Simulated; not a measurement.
# PbS with Te replacing S: field gradients at two levels of theory

Cell: a supercell of PbS (space group Cmcm) built from a Materials Project structure (computed, not necessarily an observed phase), with the ions relaxed around the defect (PBE).

```cif
data_TePb12S11
_symmetry_space_group_name_H-M 'Amm2'
_symmetry_Int_Tables_number 38
_cell_length_a 8.5586
_cell_length_b 12.4797
_cell_length_c 11.9826
_cell_angle_alpha 90.000
_cell_angle_beta 90.000
_cell_angle_gamma 90.000
loop_
_atom_site_label
_atom_site_type_symbol
_atom_site_symmetry_multiplicity
_atom_site_Wyckoff_symbol
_atom_site_fract_x
_atom_site_fract_y
_atom_site_fract_z
Pb1 Pb 2 b 0.5000 0.5000 0.7069
Pb2 Pb 2 a 0.0000 0.5000 0.7025
Pb3 Pb 4 e 0.5000 0.6683 0.2027
Pb4 Pb 4 d 0.0000 0.6622 0.2071
Pb7 Pb 4 c 0.7455 0.5000 0.9624
Pb9 Pb 8 f 0.7627 0.6762 0.4652
Te Te 2 b 0.5000 0.5000 0.4542
S14 S 2 a 0.0000 0.5000 0.4758
S15 S 4 e 0.5000 0.6675 0.9748
S16 S 4 d 0.0000 0.6576 0.9816
S19 S 4 c 0.7477 0.5000 0.1882
S21 S 8 f 0.7520 0.6675 0.6915
```

One atom of each set is listed; the run and its k-mesh use a cell of 24 atoms with edges of 8.65, 11.98, 8.56 Å.

First run. The numbers come from a DFT calculation (PBE, plane waves and PAW, scalar-relativistic, 420 eV cutoff, Γ-centred 3×3×2 k-points, Fermi–Dirac smearing 0.01 eV).

```csv
site,V_zz (10²¹ V/m²),η
Pb1,-20.2,0.13
Pb2,-17.54,0.07
Pb3,-16.41,0.08
Pb4,-19.11,0.14
Pb7,-20.5,0.12
Pb9,14.49,0.67
Te,4.90,0.35
S14,-1.75,0.36
S15,1.12,0.49
S16,-1.10,0.12
S19,0.83,0.16
S21,0.79,0.52
```

Second run. The same atoms and settings, except that the functional is r2SCAN and the cutoff is 500 eV.

(1) What does the second run give?

Results:

(1) 

```json
{"site": "Pb1", "V_zz": "-23.1", "η": "0.10", "change of V_zz": "-2.86"}
{"site": "Pb2", "V_zz": "-20.0", "η": "0.05", "change of V_zz": "-2.49"}
{"site": "Pb3", "V_zz": "-18.38", "η": "0.07", "change of V_zz": "-1.97"}
{"site": "Pb4", "V_zz": "-21.5", "η": "0.11", "change of V_zz": "-2.35"}
{"site": "Pb7", "V_zz": "-22.9", "η": "0.10", "change of V_zz": "-2.35"}
{"site": "Pb9", "V_zz": "15.83", "η": "0.80", "change of V_zz": "+1.34"}
{"site": "Te", "V_zz": "5.23", "η": "0.20", "change of V_zz": "+0.33"}
{"site": "S14", "V_zz": "-1.84", "η": "0.06", "change of V_zz": "-0.09"}
{"site": "S15", "V_zz": "0.99", "η": "0.94", "change of V_zz": "-0.13"}
{"site": "S16", "V_zz": "-1.15", "η": "0.37", "change of V_zz": "-0.05"}
{"site": "S19", "V_zz": "0.95", "η": "0.02", "change of V_zz": "+0.12"}
{"site": "S21", "V_zz": "0.99", "η": "0.50", "change of V_zz": "+0.20"}
```

The largest change of V_zz is on Pb1, from -20.2 to -23.1. In per cent, |V_zz| changes by +9 to +14 on Pb, +7 on Te, -11 to +26 on S (all sites that start above 0.5). Where |V_zz| stays above 0.1, η moves most on S15, from 0.49 to 0.94.

The defect repeats with the cell of 24 atoms, so it feels its images: sites between two images don't show the values beside a lone defect, and zeros or small values of η there can come from the images' arrangement. Pb and S carry a gradient in the pure host already, so the values there aren't the defect's effect alone. The relaxation keeps the site symmetry mm2 of the start, so the impurity can move only along its axis; a start off the site could end lower.
For the first run: Spin–orbit coupling is left out, which by the program's warning shifts gradients at and beside heavy atoms such as Pb by some per cent, and by up to a factor of two.
For the second run: Spin–orbit coupling is left out, which by the program's warning shifts gradients at and beside heavy atoms such as Pb by some per cent, and by up to a factor of two.

Run times: of two timed runs behind this (inputs of 24 atoms), the shorter took 3.8 min of wall time and the longer 6.3 min, on one thread of Arm Neoverse V2. Launch command: `dft run input.yaml --threads 1 --pin off --max-ram 3072MiB --backend cpu --events-out ev --progress --plain --runs-dir out`. The machines were shared, so the times are rough. The program was a development build.
